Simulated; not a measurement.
CaSnF6 (Fm-3m) from a database structure at its r2SCAN geometry, run in a plane-wave code at 2 levels of theory. No magnetic order and no zero-point or thermal motion.

The PBE+SOC input:
```yaml
crystal:
  lattice:
    - [0.0, 4.213332704, 4.213332704]
    - [4.213332704, 0.0, 4.213332704]
    - [4.213332704, 4.213332704, 0.0]
  atoms:
    - { symbol: Ca, position: [0.0, 0.0, 0.0] }
    - { symbol: Sn, position: [0.5, 0.5, 0.5] }
    - { symbol: F, position: [0.7335882469, 0.7335882469, 0.2664117531] }
    - { symbol: F, position: [0.7335882469, 0.2664117531, 0.7335882469] }
    - { symbol: F, position: [0.2664117531, 0.2664117531, 0.7335882469] }
    - { symbol: F, position: [0.2664117531, 0.7335882469, 0.7335882469] }
    - { symbol: F, position: [0.7335882469, 0.2664117531, 0.2664117531] }
    - { symbol: F, position: [0.2664117531, 0.7335882469, 0.2664117531] }
kpoints:
  mp_grid: { grid: [6, 6, 6] }
  band_path:
    path:
      - [0.0, 0.0, 0.0]
      - [0.5, 0.0, 0.5]
      - [0.625, 0.25, 0.625]
      - [0.375, 0.375, 0.75]
      - [0.5, 0.5, 0.5]
      - [0.5, 0.25, 0.75]
    npoints: 1
hamiltonian:
  xc: pbe
scf:
  occupations: { method: fixed }
  n_extra_bands: 12
magnetization:
  noncollinear: true
  spin_orbit: true
output:
  forces: true
  stress: true
  eigenvalues: true
```

Main results, then, where recorded, the levels near the gap in eV from the Fermi energy (columns number the bands from 0), one row a point of the path (Γ, X, U, K, L, W):
```
Crystal: 8 atoms, lattice volume = 149.592 Å³
Symmetry: 48 space group operations + 48 with time reversal
Magnetic group: BNS 225.117 (UNI 1619)
```
```
Basis set: ecut = 420 eV, 2891 PW (Γ)
Bands: 78, of which v1, the nominal top of the filled ones, is band 66 counted from 1 (65 counted from 0)
k-points: 16 of 216
Free energy (F): -12701.287096 eV
Fermi energy:    -1.003485 eV
--- Forces (eV/Å), atoms counted from 1 ---
  atom   1  Ca      0.00000      0.00000      0.00000
  atom   2  Sn      0.00000      0.00000      0.00000
  atom   3  F       0.00000      0.00000      0.38911
  atom   4  F       0.00000      0.38911      0.00000
  atom   5  F       0.00000      0.00000    -0.38911
  atom   6  F       0.38911      0.00000      0.00000
  atom   7  F     -0.38911      0.00000      0.00000
  atom   8  F       0.00000    -0.38911      0.00000
--- Stress (GPa, compression-positive) ---
        2.954432       0.000000       0.000000
        0.000000       2.954432       0.000000
        0.000000       0.000000       2.954432
  P = ⅓ Tr σ = 2.9544 GPa (29.544 kbar)
```
```tsv
band_60	band_61	band_62	band_63	band_64	band_65	band_66	band_67	band_68	band_69	band_70	band_71
-0.032	-0.032	0.000	0.000	0.000	0.000	5.792	5.792	9.704	9.704	9.749	9.749
-0.498	-0.498	-0.478	-0.478	-0.014	-0.014	6.450	6.450	9.587	9.587	9.795	9.795
-0.406	-0.406	-0.324	-0.324	-0.088	-0.088	6.624	6.624	9.622	9.622	9.744	9.744
-0.406	-0.406	-0.324	-0.324	-0.088	-0.088	6.624	6.624	9.622	9.622	9.744	9.744
-0.214	-0.214	-0.185	-0.185	-0.149	-0.149	6.861	6.861	9.258	9.258	9.636	9.636
-0.488	-0.488	-0.186	-0.186	-0.172	-0.172	6.643	6.643	9.673	9.673	9.681	9.681
```

PBE+SOC gives a direct gap of 5.79 eV at Γ.

Q: In the first input these blocks are replaced (the band path and keys that only write files left aside):
```yaml
kpoints:
  mp_grid: { grid: [4, 4, 4] }
hamiltonian:
  xc: hse06
scf:
  occupations: { method: fixed }
  n_extra_bands: 6
```
(magnetization left out)
What comes out?

A:
```
Basis set: ecut = 420 eV, 2891 PW (Γ)
Bands: 39, of which v1, the nominal top of the filled ones, is band 33 counted from 1 (32 counted from 0)
k-points: 8 of 64
Exchange kernel: α = 0.2500, screened, ω = 0.2079 Å⁻¹, Wigner–Seitz truncation, v(0) = 1046.6022 eV·Å³, q-mesh 4×4×4
hybrid outer 1: dexx = +2.720e-2 eV, tail = 1.10e-4 eV
hybrid outer 2: dexx = +1.674e-6 eV, tail = 6.57e-8 eV, Δε = 5.47e-3 eV, ΔF = 2.64e-2 eV/Å
hybrid outer 3: dexx = +2.894e-9 eV, tail = 3.95e-10 eV, Δε = 5.49e-5 eV, ΔF = 1.23e-4 eV/Å
Free energy (F): -12703.172300 eV
Fermi energy:    -2.742579 eV
--- Forces (eV/Å), atoms counted from 1 ---
  atom   1  Ca      0.00000      0.00000      0.00000
  atom   2  Sn      0.00000      0.00000      0.00000
  atom   3  F       0.00000      0.00000    -0.11591
  atom   4  F       0.00000    -0.11591      0.00000
  atom   5  F       0.00000      0.00000      0.11591
  atom   6  F     -0.11591      0.00000      0.00000
  atom   7  F       0.11591      0.00000      0.00000
  atom   8  F       0.00000      0.11591      0.00000
--- Stress (GPa, compression-positive) ---
        0.217700       0.000000       0.000000
        0.000000       0.217700       0.000000
        0.000000       0.000000       0.217700
  P = ⅓ Tr σ = 0.2177 GPa (2.177 kbar)
```
```tsv
band_30	band_31	band_32	band_33	band_34	band_35
0.000	0.000	0.000	8.094	12.003	12.531
-0.479	-0.479	-0.004	8.923	11.938	12.202
-0.396	-0.323	-0.080	9.099	12.094	12.133
-0.396	-0.323	-0.080	9.099	12.094	12.133
-0.180	-0.180	-0.148	9.292	11.449	12.376
-0.479	-0.173	-0.173	9.122	12.172	12.172
```
With HSE06 the gap is 8.09 eV and direct, at Γ. The mean stress, +0.2 GPa, is small, and the program warns that its thresholds are loose for a hybrid's stress.

Small level splittings and stresses of the hybrids carry the error of their coarser meshes.

Totals of different functionals, or with and without spin-orbit coupling, can't be compared.

Only the levels marked +SOC include spin-orbit coupling.

For some runs the program warns that the potential is rough where the density is thin, which bears on empty states near the vacuum.

Cost: 5 timed runs behind this (inputs of 8 atoms) needed 4 to 76 s of wall time each (median 23 s), on 4 threads of Arm Neoverse V1. Of these: PBE band structure, 4 s; PBE relaxation, 11 s; r2SCAN relaxation, 25 s; HSE06 single point, 76 s. Launch command: `dft run input.yaml --threads 4 --pin off --max-ram 5529MiB --backend cpu --events-out ev --progress --plain --runs-dir out`. The times give a sense of scale, and aren't a controlled comparison. The hosts were shared, and the program was a development build.
